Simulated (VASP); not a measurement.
Input of a VASP 6.6.1 run:

Contents of INCAR:

```
SYSTEM = Li2Se
  PREC = Accurate
  ENCUT = 520
  EDIFF = 1E-7
  ISMEAR = 0
  SIGMA = 0.02
  LREAL = .False.
  LASPH = .True.
  NELM = 100
  ALGO = Fast
  ISIF = 2
  LWAVE = .False.
  LCHARG = .True.
  GGA = PS
  LELF = .True.
  LVHAR = .True.
  NBANDS = 13
```

Contents of KPOINTS:

```
Automatic mesh
0
Gamma
  8 8 8
  0 0 0
```

The input POSCAR:

```
Li2Se
1.0
   -0.0488506750      2.8668170250      2.9353040500
    2.8071573500     -0.0046538750      2.8911072500
    2.8784066750      2.8938695500     -0.0759032000
Li Se
2 1
Direct
    0.2392123231      0.2679783514      0.2217668609
    0.7830824313      0.7038151540      0.7808875937
   -0.0222930891      0.0282081599     -0.0026561199
```

Potentials or basis: VASP PAW PBE potentials, release 64 (Li_sv, Se).

Launch:

```sh
$ cat potpaw_PBE.64/Li_sv/POTCAR potpaw_PBE.64/Se/POTCAR > POTCAR
$ mpirun -np 1 vasp_std > vasp.out
```

Predict the largest force.

1.254 eV/Å.

Predict the band gap on the k mesh.

2.57 eV, indirect (least direct gap 3.47 eV).

Forces in eV/Å, atoms in the order of the input:
```
Li   0.254  0.448  0.018
Li   0.477 -1.044  0.505
Se  -0.730  0.596 -0.522
```

Caveat: the PAW data sets were made with another functional, which shifts forces and pressure a little. A k mesh can miss the band edges.

Cost: the PBEsol single point behind this (3 atoms in its input) took 4.6 min (wall time) on one MPI rank of AMD EPYC 7R13 (Zen 3). The host was shared, so the time is rough.
